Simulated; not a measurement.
# AgI: stress in a strained cell

AgI is deformed so: zz strain of +1 %. What stress and forces result, by LAPW, PAW and all-electron datasets made for the crystal?

Program: an electronic-structure code. Level of theory: DFT PBE, scalar-relativistic. These are calculated values, not measurements.

## Step 1: The system as given

It takes space group P6_3mc (No. 186, hexagonal). The conventional cell has a = 4.580 Å, b = 4.580 Å, c = 7.510 Å, α = 90.00°, β = 90.00°, γ = 120.00°. Ag (site symmetry 3m) has 4 I at 2.81 to 2.82 Å as nearest neighbours. I (site symmetry 3m) is surrounded by 4 Ag at 2.81 to 2.82 Å.

Structure file:

```
CELL_PARAMETERS angstrom
4.58000 0.00000 0.00000
-2.29000 3.96640 0.00000
0.00000 0.00000 7.51000
ATOMIC_POSITIONS crystal
Ag 0.33333 0.66667 0.00000
Ag 0.66667 0.33333 0.50000
I 0.33333 0.66667 0.37500
I 0.66667 0.33333 0.87500
```

Atoms are numbered in the order of the input: Ag1, Ag2, I3, I4.

## Step 2: The deformed structure

Space group P6_3mc before, P6_3mc after.

## Step 3: LAPW, all electrons

File input.yaml:

```yaml
crystal:
  lattice:
    - [4.5800015808, 0.0, 0.0]
    - [-2.2900007904, 3.9663977183, 0.0]
    - [0.0, 0.0, 7.5851]
  atoms:
    - { symbol: Ag, position: [0.3333333333, 0.6666666667, 0.0] }
    - { symbol: Ag, position: [0.6666666667, 0.3333333333, 0.5] }
    - { symbol: I, position: [0.3333333333, 0.6666666667, 0.375] }
    - { symbol: I, position: [0.6666666667, 0.3333333333, 0.875] }
kpoints:
  mp_grid: { grid: [8, 8, 4] }
  band_path:
    path:
      - [0.0, 0.0, 0.0]
      - [0.5, 0.0, 0.0]
      - [0.3333333333, 0.3333333333, 0.0]
      - [0.0, 0.0, 0.0]
      - [0.0, 0.0, 0.5]
      - [0.5, 0.0, 0.5]
      - [0.3333333333, 0.3333333333, 0.5]
      - [0.0, 0.0, 0.5]
      - [0.5, 0.0, 0.5]
    npoints: 5
scf:
  occupations: { method: fermi_dirac, width: 0.01 }
hamiltonian:
  xc: pbe
  pseudopotentials: { kind: all_electron, lapw: { basis_error: 0.0005 } }
output:
  forces: true
  stress: true
  eigenvalues: true
```

On the command line:

```bash
$ dft run input.yaml --threads 1 --pin off --max-ram 4096MiB --backend cpu --events-out ev --progress --plain --runs-dir out
```

What it wrote (excerpt; [...] marks lines left out):

```text
LAPW: plane waves up to 8.400 Å⁻¹, error target 5.0e-4 eV per atom; small_component_spin mean_spin; Ag in spheres of 1.419 Å, 19 of its electrons in bands, Dirac shells []; I in spheres of 1.390 Å, 25 of its electrons in bands, Dirac shells []
[...]
Pseudopotentials: kind: all_electron
Pseudopotential: Ag, LAPW, valence charge 19, Koelling and Harmon's equation, gaussian nucleus
Pseudopotential: I, LAPW, valence charge 25, Koelling and Harmon's equation, gaussian nucleus
Functional definition: PBE
[...]
Crystal: 4 atoms, lattice volume = 137.792 Å³
Basis set: ecut = 268.8037536293911 eV, 1365 PW (Γ), exchange–correlation at level 2
Bands: 53, of which v1, the nominal top of the filled ones, is band 44 counted from 1 (43 counted from 0)
Symmetry: 12 space group operations
Space group: P63mc (ITA 186), of the structure as read, at distance tolerance 5.2e-5 Å
k-points: 30 of 256 (time reversal used)
[...]
SCF iter   1: F=—  HF=-676597.588307 eV  |F-HF|=—  |Δ(HF+E_count)|=         —  Δρ=1.10e-2  dr2=2.65e-1  ethr=2.97e-4  ⟨swp⟩=3.0  Hψ=10524  notcnv=0
[...]
the basis was enlarged: its passes take 166.5 KiB over the memory plan, 1 of 1 planned eigensolver slots
[...]
SCF iter   9: F=-676597.417663 eV  HF=-676597.417662 eV  |F-HF|=9.57e-8  |Δ(HF+E_count)|=   9.90e-7  Δρ=4.56e-6  dr2=4.84e-8  ethr=5.58e-10  ⟨swp⟩=3.0  Hψ=4925  notcnv=0
[...]
NSCF: frozen V_eff on 41 k-points
SCF converged after 9 iterations
Free energy (F): -676597.417663 eV
[...]
E sigma→0 (E₀):  -676597.417663 eV
Fermi energy:    8.710239 eV
[...]
--- Forces (eV/Å), atoms counted from 1 ---
  atom   1  Ag     0.00000000     0.00000000     0.06628278
  atom   2  Ag     0.00000000    -0.00000000     0.06628278
  atom   3  I      0.00000000     0.00000000    -0.06628319
  atom   4  I      0.00000000    -0.00000000    -0.06628319
[...]
--- Stress (GPa, compression-positive) ---
        1.905388      -0.000000      -0.000000
       -0.000000       1.905388       0.000000
       -0.000000       0.000000       1.249699
  P = ⅓ Tr σ = 1.6868 GPa (16.868 kbar)
--- Band table (eV; the first three rows and the last of 30) ---
[...]
```

It took 2.1 min on 1 thread of Arm Neoverse V2, shared host; peak memory 0.58 GiB.

This run gives: pressure 1.69 GPa; gap 1.35 eV, direct at Γ; largest force 0.066 eV/Å.

## Step 4: PAW on the default files

File input.yaml:

```yaml
crystal:
  lattice:
    - [4.5800015808, 0.0, 0.0]
    - [-2.2900007904, 3.9663977183, 0.0]
    - [0.0, 0.0, 7.5851]
  atoms:
    - { symbol: Ag, position: [0.3333333333, 0.6666666667, 0.0] }
    - { symbol: Ag, position: [0.6666666667, 0.3333333333, 0.5] }
    - { symbol: I, position: [0.3333333333, 0.6666666667, 0.375] }
    - { symbol: I, position: [0.6666666667, 0.3333333333, 0.875] }
kpoints:
  mp_grid: { grid: [8, 8, 4] }
scf:
  occupations: { method: fermi_dirac, width: 0.01 }
hamiltonian:
  xc: pbe
  pseudopotentials: { kind: paw }
output:
  forces: true
  stress: true
  eigenvalues: true
  efg: { contact_densities: true }
```

On the command line:

```bash
$ dft run input.yaml --threads 1 --pin off --max-ram 4096MiB --backend cpu --events-out ev --progress --plain --runs-dir out
```

What it wrote:

```text
Ag, I: output.efg is read without spin–orbit coupling, which moves field gradients at and beside such atoms by some per cent and up to a factor of two; PAW files take it under magnetization.noncollinear and magnetization.spin_orbit
Engine: dft
Pseudopotentials: kind: paw
Pseudopotential: Ag, paw, valence charge 19, recommended cutoff 420 eV (normal)
Pseudopotential: I, paw, valence charge 17, recommended cutoff 420 eV (normal)
[... 1 set-up line as earlier in the session ...]
  parameter kappa = 0.804
  parameter beta = 0.06672455060314922
  exchange = pbe_x(kappa = kappa, mu = beta*pi^2/3)
  correlation = pbe_c(beta = beta)
Crystal: 4 atoms, lattice volume = 137.792 Å³
Basis set: ecut = 420 eV, 2719 PW (Γ), exchange–correlation on 64×64×108 points (8 copies of the dense FFT grid, shifted against one another)
Bands: 44, of which v1, the nominal top of the filled ones, is band 36 counted from 1 (35 counted from 0)
[... 2 set-up lines as earlier in the session ...]
k-points: 30 of 256 (time reversal used)
Non-local potential: Ag, projectors of the file, l = 0: 3, l = 1: 2, l = 2: 2, l = 3: 1
Non-local potential: I, projectors of the file, l = 0: 2, l = 1: 2, l = 2: 2, l = 3: 2
PAW form: soft (Blöchl's): semilocal exchange-correlation on the pseudo side does not see the compensation charge
PAW one-centre angular grid: Ag, 590 points (default); XC on 64 Gauss nodes
PAW one-centre angular grid: I, 590 points (default); XC on 64 Gauss nodes
Initial density: superposition of atomic densities (neutral atoms: chi_scale 0, normalization atom), corrected by the library's trained network
Initial wavefunctions: pseudopotential atomic-orbital guess
Functional: x = pbe(κ = 0.804, μ = 0.2195149727645171), c = pbe(β = 0.06672455060314922)
SCF iter   1: F=—  HF=-30207.969463 eV  |F-HF|=—  |Δ(HF+E_count)|=         —  Δρ=9.39e-4  dr2=2.10e-3  ethr=1.77e-3  ⟨swp⟩=8.2  Hψ=5831  notcnv=0
preconditioner: auto → Resta (q_TF=auto, 2.449 Å⁻¹)  ε∞=4.9  [insulator: Δε(μ)=1.348 eV  Ē_g=9.620 eV  σ=0.010 eV  W_gap=1.00  n_scr=34 (ndim 8)  ℏωp=19.0 eV  f_vac=0.221  D(μ)=0.00/eV (n_scr^D=0)  ε∞_Penn≈4.9]
SCF iter   2: F=—  HF=-30207.970217 eV  |F-HF|=—  |Δ(HF+E_count)|=   7.54e-4  Δρ=6.32e-4  dr2=8.93e-4  ethr=2.92e-6  ⟨swp⟩=2.9  Hψ=2738  notcnv=0  defer=89
SCF iter   3: F=—  HF=-30207.970264 eV  |F-HF|=—  |Δ(HF+E_count)|=   4.64e-5  Δρ=3.79e-4  dr2=1.85e-4  ethr=1.24e-6  ⟨swp⟩=2.5  Hψ=2269  notcnv=0  defer=59
automatic band count: iteration 3 solves 43 bands in place of 44: the levels show a gap, and the empty bands left out lie too high to hold charge; the band table lists the bands solved (type scf.n_extra_bands for more)
SCF iter   4: F=—  HF=-30207.970278 eV  |F-HF|=—  |Δ(HF+E_count)|=   1.43e-5  Δρ=1.22e-4  dr2=2.01e-5  ethr=2.57e-7  ⟨swp⟩=2.0  Hψ=1939  notcnv=0  defer=59
SCF iter   5: F=—  HF=-30207.970310 eV  |F-HF|=—  |Δ(HF+E_count)|=   3.19e-5  Δρ=4.32e-5  dr2=3.98e-6  ethr=2.79e-8  ⟨swp⟩=2.0  Hψ=1698  notcnv=0  defer=59
SCF iter   6: F=—  HF=-30207.970317 eV  |F-HF|=—  |Δ(HF+E_count)|=   7.17e-6  Δρ=1.16e-5  dr2=2.43e-7  ethr=5.53e-9  ⟨swp⟩=2.0  Hψ=1771  notcnv=0  defer=59
SCF iter   7: F=-30207.970317 eV  HF=-30207.970317 eV  |F-HF|=2.71e-8  |Δ(HF+E_count)|=   3.94e-7  Δρ=7.11e-6  dr2=8.14e-8  ethr=1.39e-10  ⟨swp⟩=10.6  Hψ=5819  notcnv=0
SCF 1 converged in 7 iterations: F = -30207.970317 eV  dr2 = 8.14e-8
SCF converged after 7 iterations
Free energy (F): -30207.970317 eV
Harris-Foulkes:  -30207.970317 eV  (|F-HF|=2.71e-8)
Internal energy: -30207.970317 eV  (E = F + TS)
E sigma→0 (E₀):  -30207.970317 eV
Fermi energy:    7.413967 eV
--- Per-component energies (eV) ---
  E_band       = -1564.084074
  E_kinetic    = 1434.051977
  E_local      = -11067.023041  (includes V_loc(G=0)·N_el)
  E_nonlocal   = -16.143671
  E_hartree    = 5236.561954
  E_xc         = -623.201757
  E_vxc        = -723.354280  (∫ρ·V_xc dr)
  E_paw        = -17442.116022  (= ΣΔE_a)
  E_vpaw       = -1664.767225  (= ΣTr[D̂ρ^β])
  E_aug_tail   = 0.000607  (compensation charges beyond the density's cutoff)
  E_ewald      = -7730.100364
  E_smearing   = -0.000000  (= −TS)
  E_closure    = -0.000000  (closes the sum)
  Σ components = -30207.970317   (vs F -30207.970317, Δ=0.00e0)
--- Forces (eV/Å), atoms counted from 1 ---
  atom   1  Ag     0.00000000    -0.00000000     0.06612267
  atom   2  Ag     0.00000000     0.00000000     0.06612267
  atom   3  I      0.00000000    -0.00000000    -0.06613397
  atom   4  I     -0.00000000     0.00000000    -0.06613397
  max |Σ_I F_I| component: 2.26e-5 eV/Å
--- Stress (GPa, compression-positive) ---
        1.894573      -0.000000      -0.000000
       -0.000000       1.894573       0.000000
       -0.000000       0.000000       1.239510
  P = ⅓ Tr σ = 1.6762 GPa (16.762 kbar)
--- PAW observables at the nuclei: V_zz in 10²¹ V/m², potentials from the cell's mean, atoms counted from 1 ---
  atom   1  Ag V_zz =    +0.548363   η = 0.0000   by run symmetry: allowed
            electrostatic potential = -7473.803194 V   contact ρ = 948375.978354 e/Å³
  atom   2  Ag V_zz =    +0.548363   η = 0.0000   by run symmetry: allowed
            electrostatic potential = -7473.803194 V   contact ρ = 948375.978354 e/Å³
  atom   3  I  V_zz =    +0.556852   η = 0.0000   by run symmetry: allowed
            electrostatic potential = -8887.418377 V   contact ρ = 1603924.954011 e/Å³
  atom   4  I  V_zz =    +0.556852   η = 0.0000   by run symmetry: allowed
            electrostatic potential = -8887.418377 V   contact ρ = 1603924.954011 e/Å³
--- Band table (eV; the first three rows and the last of 30) ---
  k-point 0: bands = ["-83.8122", "-83.8122", "-47.3302", "-47.3302", "-47.3302", "-47.3302", "-47.3272", "-47.3271", "-38.0799", "-38.0797", "-38.0796", "-38.0796", "-38.0796", "-38.0796", "-38.0764", "-38.0764", "-38.0764", "-38.0764", "-6.0593", "-5.7815", "2.5480", "2.5480", "2.5648", "2.6245", "2.6811", "2.6811", "3.6344", "3.6344", "3.7249", "3.7249", "3.8247", "6.0522", "6.0522", "6.6295", "6.7344", "6.7344", "8.0866", "9.4035", "12.5377", "12.5377", "12.5515", "13.4195", "13.4195"]
  k-point 1: bands = ["-83.8122", "-83.8122", "-47.3302", "-47.3302", "-47.3302", "-47.3302", "-47.3272", "-47.3271", "-38.0799", "-38.0797", "-38.0796", "-38.0796", "-38.0796", "-38.0796", "-38.0764", "-38.0764", "-38.0764", "-38.0764", "-6.0202", "-5.8238", "2.5314", "2.5417", "2.5633", "2.5633", "2.6568", "2.6568", "3.6509", "3.6509", "3.7155", "3.7155", "4.1969", "5.9861", "6.1471", "6.1471", "6.6288", "6.6288", "8.7376", "9.4449", "12.2288", "12.6063", "12.6063", "13.2065", "13.2065"]
  k-point 2: bands = ["-83.8122", "-83.8122", "-47.3302", "-47.3302", "-47.3302", "-47.3302", "-47.3272", "-47.3272", "-38.0798", "-38.0798", "-38.0796", "-38.0796", "-38.0796", "-38.0796", "-38.0764", "-38.0764", "-38.0764", "-38.0764", "-5.9237", "-5.9237", "2.4902", "2.4902", "2.6057", "2.6057", "2.6057", "2.6057", "3.6865", "3.6865", "3.6865", "3.6865", "5.0209", "5.0209", "6.3826", "6.3826", "6.3826", "6.3826", "9.3867", "9.3867", "12.3234", "12.3234", "12.8426", "12.8426", "12.8426"]
  k-point 29: bands = ["-83.8122", "-83.8122", "-47.3303", "-47.3303", "-47.3303", "-47.3303", "-47.3271", "-47.3271", "-38.0799", "-38.0799", "-38.0797", "-38.0797", "-38.0796", "-38.0796", "-38.0764", "-38.0764", "-38.0763", "-38.0763", "-5.7005", "-5.7005", "2.5190", "2.5190", "2.7309", "2.7309", "2.9633", "2.9633", "3.6379", "3.6379", "3.8512", "3.8512", "3.9792", "3.9792", "4.8908", "4.8908", "5.5666", "5.5666", "10.5622", "10.5622", "12.2829", "12.2829", "12.7675", "12.7675", "14.6459"]
```

It took 16 s on 1 thread of Arm Neoverse V2, shared host; peak memory 0.44 GiB.

Result: pressure 1.68 GPa; gap on the k mesh 1.35 eV; largest force 0.066 eV/Å; Vzz Ag1 0.55 (η = 0.00), I3 0.56 (η = 0.00) (10²¹ V/m²).

(Part 1 of 2 ends here.)
